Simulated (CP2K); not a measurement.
TlBiSe2:

```
Bi Tl Se
1.0
     7.97776    0.00000    0.00000
     6.82842    4.12521    0.00000
     6.82842    1.90249    3.66031
Bi Tl Se
1 1 2
Direct
  0.00000 0.00000 0.00000
  0.50000 0.50000 0.50000
  0.26120 0.26120 0.26120
  0.73880 0.73880 0.73880
```

The cell comes from a database or a generator and needn't be the stable form of this composition.

Base run:

```yaml
Program: CP2K 2026.2
Functional: PBEsol
Potentials_or_basis: POTENTIAL_UZH Bi GTH-PBE-q5, Tl GTH-PBE-q13, Se GTH-PBE-q6; TZVP-MOLOPT-PBE-GTH basis
Density_cutoff: 6123 eV
k_mesh: 7 × 7 × 7
Occupations: fermi-dirac, width 0.05 eV
Spin: no spin polarisation
```

Its results: pressure -0.4 GPa; largest force 0.256 eV/Å.

The run is repeated on the same cell with these changes: functional from PBEsol to PBE; ngrids from 4 to 5. What comes out?

Pressure 1.4 GPa; largest force 0.170 eV/Å.

Caveats: the basis of atomic orbitals isn't converged, which shifts pressures, moduli and gaps; the potentials were made for another functional, which shifts forces and pressure (some runs).

Wall-clock times with 4 atoms in the input: PBE band structure, 50 s; PBEsol band structure, 51 s. They ran on 2 MPI ranks of Arm Neoverse V2. The times give a sense of scale, and aren't a controlled comparison. The hosts were shared, so the times are rough.
